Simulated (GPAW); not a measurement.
# Re (P6_3/mmc) in GPAW: relaxation of cell and atoms with PBEsol+D3(BJ)

Aim: the relaxation of cell and atoms of Re with PBEsol+D3(BJ).

Everything below comes from runs of GPAW 26.7.0. Logs are shortened: lines on timing, memory, paths and dates and some standing lists are left out, and cuts for length are marked. The log counts tension as positive stress, the text compression.

### Step 1. Starting point

Symmetry: P6_3/mmc, No. 194, hexagonal system. Conventional cell: a = 2.761 Å, b = 2.761 Å, c = 4.458 Å, α = 90.00°, β = 90.00°, γ = 120.00°. Re (site symmetry -6m2) is surrounded by 12 Re at 2.74 to 2.76 Å.

### Step 2. Relaxation of cell and atoms, PBEsol+D3(BJ)

The input, run.py:

```python
from ase.calculators.mixing import SumCalculator
from ase.filters import FrechetCellFilter
from ase.io import read, write
from ase.optimize import LBFGS
from dftd3.ase import DFTD3
from gpaw import GPAW, PW, setup_paths

setup_paths.insert(0, '.')

atoms = read('POSCAR')

calc = GPAW(mode=PW(600),
            xc='PBEsol',
            kpts={'size': (8, 8, 4), 'gamma': True},
            occupations={'name': 'fermi-dirac', 'width': 0.05},
            nbands=26,
            convergence={'density': 1e-05, 'energy': 1e-05},
            maxiter=150,
            txt='gpaw.txt')
atoms.calc = SumCalculator([calc, DFTD3(method='pbesol', damping='d3bj')])
opt = LBFGS(FrechetCellFilter(atoms), trajectory='relax.traj', logfile='-')
done = opt.run(fmax=0.05, steps=60)
calc.write('gs.gpw')
write('result.traj', atoms)
print('Converged:', done)
print('Cell:', atoms.cell.cellpar().round(4))
print('Volume:', round(atoms.get_volume(), 4))
print(atoms.get_scaled_positions().round(5))
```

The input, POSCAR:

```
Re
1.0
    2.7608000000      0.0000000000      0.0000000000
   -1.3804000000      2.3909229348      0.0000000000
    0.0000000000      0.0000000000      4.4582000000
Re
2
Direct
    0.6666666667      0.3333333333      0.7500000000
    0.3333333333      0.6666666667      0.2500000000
```

Potentials or basis: PAW data sets generated in the run's folder for this functional, pw.

On the command line:

```console
> gpaw-setup -f PBEsol Re
> OMP_NUM_THREADS=1 python run.py
```

gpaw.txt:

```text
__  _  _
 | _ |_)|_||  |
 |__||  | ||/\| - 26.7.0

Input parameters:
  mode=PW(ecut=600.0),
  convergence={'density': 1e-05, 'energy': 1e-05},
  kpts=MonkhorstPack(size=(8, 8, 4), gamma=True),
  maxiter=150,
  nbands=26,
  occupations=Occupations(name='fermi-dirac', width=0.05),
  xc=XC(name='PBEsol')

Diagonalizing LCAO Hamiltonian
Converting LCAO to pw mode

          Re

        Re

Atoms  # Å, Bohr magnetons
|   | symbol |         x |        y |        z |    initial magnetic moments |
|---|--------|-----------|----------|----------|-----------------------------|
| 0 |     Re |  1.380400 | 0.796974 | 3.343650 | ( 0.0000,  0.0000,  0.0000) |
| 1 |     Re | -0.000000 | 1.593949 | 1.114550 | ( 0.0000,  0.0000,  0.0000) |

Unit cell  # Å
| periodic |         x |        y |        z |  lengths |     angles |
|----------|-----------|----------|----------|----------|------------|
|      yes |  2.760800 | 0.000000 | 0.000000 | 2.760800 |  90.000000 |
|      yes | -1.380400 | 2.390923 | 0.000000 | 2.760800 |  90.000000 |
|      yes |  0.000000 | 0.000000 | 4.458200 | 4.458200 | 120.000000 |

Number of symmetries: 12
Symmetry operations  # r_c * U_cc + t_c -> r_c
|    | kind |            matrix            |
|----|------|------------------------------|
|  0 |  σ   |  1, 1, 0,  0,-1, 0,  0, 0, 1 |
|  1 |  S6  |  1, 1, 0, -1, 0, 0,  0, 0,-1 |
|  2 |  E   |  1, 0, 0,  0, 1, 0,  0, 0, 1 |
|  3 |  C2  |  1, 0, 0, -1,-1, 0,  0, 0,-1 |
|  4 |  C2  |  0, 1, 0,  1, 0, 0,  0, 0,-1 |
|  5 |  C3  |  0, 1, 0, -1,-1, 0,  0, 0, 1 |
|  6 |  S6  |  0,-1, 0,  1, 1, 0,  0, 0,-1 |
|  7 |  σ   |  0,-1, 0, -1, 0, 0,  0, 0, 1 |
|  8 |  σ   | -1, 0, 0,  1, 1, 0,  0, 0, 1 |
|  9 |  i   | -1, 0, 0,  0,-1, 0,  0, 0,-1 |
| 10 |  C3  | -1,-1, 0,  1, 0, 0,  0, 0, 1 |
| 11 |  C2  | -1,-1, 0,  0, 1, 0,  0, 0,-1 |
[... 145 lines left out ...]
|          5 |       -26.935 |     2.000 |
|          6 |         4.342 |     2.000 |
|          7 |         7.587 |     2.000 |
|          8 |        12.598 |     2.000 |
|          9 |        12.598 |     2.000 |
|         10 |        12.607 |     2.000 |
[... 8 lines left out ...]
|         19 |        27.860 |     0.000 |
|         20 |        29.986 |     0.000 |
|        ... |               |           |
|         25 |        36.621 |     0.000 |

No gap
No difference between direct/indirect transitions

Stress tensor  # eV/Ang^3
|         x |         y |        z |
|-----------|-----------|----------|
|  0.033381 | -0.000000 | 0.000000 |
| -0.000000 |  0.033381 | 0.000000 |
|  0.000000 |  0.000000 | 0.016006 |

Forces  # eV/Ang
|        x |        y |        z |
|----------|----------|----------|
|  0.00000 |  0.00000 |  0.00000 |  # Re   0
| -0.00000 | -0.00000 | -0.00000 |  # Re   1

Interpolating wave functions to new cell

          Re

        Re

Atoms  # Å, Bohr magnetons
|   | symbol |         x |        y |        z |    initial magnetic moments |
|---|--------|-----------|----------|----------|-----------------------------|
| 0 |     Re |  1.368807 | 0.790281 | 3.321659 | ( 0.0000,  0.0000,  0.0000) |
| 1 |     Re | -0.000000 | 1.580562 | 1.107220 | ( 0.0000,  0.0000,  0.0000) |
[... 186 lines left out ...]
No gap
No difference between direct/indirect transitions

Stress tensor  # eV/Ang^3
|         x |         y |         z |
|-----------|-----------|-----------|
| -0.025948 | -0.000000 |  0.000000 |
|  0.000000 | -0.025948 |  0.000000 |
|  0.000000 |  0.000000 | -0.036143 |

Forces  # eV/Ang
|        x |       y |        z |
|----------|---------|----------|
|  0.00000 | 0.00000 |  0.00013 |  # Re   0
| -0.00000 | 0.00000 | -0.00013 |  # Re   1

Interpolating wave functions to new cell

          Re

        Re

Atoms  # Å, Bohr magnetons
|   | symbol |         x |        y |        z |    initial magnetic moments |
|---|--------|-----------|----------|----------|-----------------------------|
| 0 |     Re |  1.364367 | 0.787717 | 3.315647 | ( 0.0000,  0.0000,  0.0000) |
| 1 |     Re | -0.000000 | 1.575435 | 1.105212 | ( 0.0000,  0.0000,  0.0000) |

Unit cell  # Å
| periodic |         x |         y |         z |  lengths |     angles |
|----------|-----------|-----------|-----------|----------|------------|
|      yes |  2.728733 | -0.000000 | -0.000000 | 2.728733 |  90.000000 |
|      yes | -1.364367 |  2.363152 | -0.000000 | 2.728733 |  90.000000 |
|      yes | -0.000000 | -0.000000 |  4.420859 | 4.420859 | 120.000000 |
[... 392 lines left out ...]
Stress tensor  # eV/Ang^3
|         x |         y |         z |
|-----------|-----------|-----------|
| -0.049329 | -0.000000 |  0.000000 |
| -0.000000 | -0.049329 |  0.000000 |
|  0.000000 |  0.000000 | -0.052044 |

Forces  # eV/Ang
|        x |        y |        z |
|----------|----------|----------|
| -0.00000 |  0.00000 | -0.00002 |  # Re   0
| -0.00000 | -0.00000 |  0.00002 |  # Re   1

# Writing to gs.gpw (mode='')
```

stdout:

```text
Step          Energy          fmax
LBFGS:    0      -26.521373        1.180765
LBFGS:    1      -26.554223        0.333260
LBFGS:    2      -26.556674        0.056030
LBFGS:    3      -26.556753        0.031309
Converged: True
Cell: [  2.7286   2.7286   4.4226  90.      90.     120.    ]
Volume: 28.5158
[[0.66667 0.33333 0.75   ]
 [0.33333 0.66667 0.25   ]]
```

Wall time 35 s (1 thread of Intel Xeon Platinum 8488C (Sapphire Rapids), shared host); peak memory 0.2 GiB.

Results:

- Free energy: -26.5663 eV
- Relaxed volume: 14.26 Å³/atom
- Relaxed cell: a = 2.729 Å, b = 2.729 Å, c = 4.423 Å, α = 90.00°, β = 90.00°, γ = 120.00°
- Space group after relaxing (to 0.05 Å): P6_3/mmc (No. 194)
- Energy gained by relaxing: 17.7 meV/atom
- Ionic steps: 4
- Pressure after relaxing: 0.1 GPa
- Band gap on the k mesh: none (metal or under the smearing width)
- Dispersion energy per atom: -0.708 eV

Stress tensor (GPa, compression positive):
```
-0.10  0.00  0.00
 0.00 -0.10  0.00
 0.00  0.00  0.35
```

Step by step:
| step | energy change (eV) | largest force (eV/Å) | pressure (GPa) | volume (Å³) |
| --- | --- | --- | --- | --- |
| 1 | 0.0000 | 0.0000 | -11.92 | 29.43 |
| 2 | -0.0328 | 0.0001 | -3.17 | 28.75 |
| 3 | -0.0353 | 0.0001 | 0.16 | 28.51 |
| 4 | -0.0354 | 0.0000 | 0.05 | 28.52 |

Final structure:
```cif
data_structure
_symmetry_space_group_name_H-M 'P 1'
_symmetry_Int_Tables_number 1
_cell_length_a 2.7286
_cell_length_b 2.7286
_cell_length_c 4.4226
_cell_angle_alpha 90.000
_cell_angle_beta 90.000
_cell_angle_gamma 120.000
_cell_volume 28.52
loop_
_atom_site_label
_atom_site_type_symbol
_atom_site_fract_x
_atom_site_fract_y
_atom_site_fract_z
_atom_site_occupancy
Re1 Re 0.66667 0.33333 0.75000 1
Re2 Re 0.33333 0.66667 0.25000 1
```

Levels at points of the mesh, in eV from the Fermi level:
```tsv
k point	band 10	band 11	band 12	band 13	band 14	band 15	band 16	band 17
(0.00, 0.00, 0.00)	-1.61	-1.61	-0.74	-0.74	0.27	0.27	0.69	3.55
(0.00, 0.00, 0.50)	-2.44	-1.73	-1.73	-1.73	-1.73	2.71	2.71	2.71
(0.50, 0.50, 0.00)	-1.96	-1.67	-1.40	-0.58	4.25	4.63	4.81	6.42
(0.50, 0.50, 0.50)	-4.23	0.45	0.45	1.03	1.03	4.58	4.58	5.05
```

Caveat: the real-space grid changes only in steps as the cell moves; pairwise dispersion overbinds metals, which lowers pressure and volume. The run has no spin-orbit coupling, so splittings on Re are missing.
